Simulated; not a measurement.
Crystal: ZrS.

```
CELL_PARAMETERS angstrom
0.00000 2.62500 2.62500
2.62500 0.00000 2.62500
2.62500 2.62500 0.00000
ATOMIC_POSITIONS crystal
Zr 0.00000 0.00000 0.00000
S 0.50000 0.50000 0.50000
```

```yaml
Program: an electronic-structure code
Task: single point
Functional: PBE
Potentials_or_basis: built-in PAW
Cutoff: "420 eV (not typed: the program's choice for these potentials)"
k_mesh: 9 × 9 × 9
Occupations: fermi-dirac, width 0.05 eV
Spin: no spin polarisation
```

On this cell: pressure -1.7 GPa; largest force zero by symmetry; band gap on the k mesh none (metal or under the smearing width).

The same run follows on a disturbed copy (atoms moved at random, drawn with an rms of 0.05 Å):

```xyz
2
Lattice="0.0000 2.6250 2.6250 2.6250 0.0000 2.6250 2.6250 2.6250 0.0000" Properties=species:S:1:pos:R:3 pbc="T T T"
Zr    0.0001   -0.0236    0.0543
S     2.5906    2.6158    2.6113
```

Problem. What changes?

Solution. The energy (extrapolated to zero smearing) moves by +6.8 meV/atom; pressure -1.3 GPa; largest force 0.362 eV/Å; band gap on the k mesh none (metal or under the smearing width).

Forces in eV/Å, atoms in the order of the input:
```
Zr  -0.155  0.063 -0.321
S    0.155 -0.063  0.321
```

Stress tensor (GPa, compression positive):
```
-1.50  0.03 -0.13
 0.03 -1.73  0.05
-0.13  0.05 -0.70
```

Cost: of two timed runs behind this (PBE single point; inputs of 2 atoms), the shorter took 2.1 s of wall time and the longer 27 s, on one thread of Intel Xeon at 2.3 GHz. Launch command: `dft run input.yaml --threads 1 --pin off --max-ram 3584MiB --backend cpu --events-out ev --progress --plain --runs-dir out`. The hosts were shared, so the times are rough. The program was a development build.
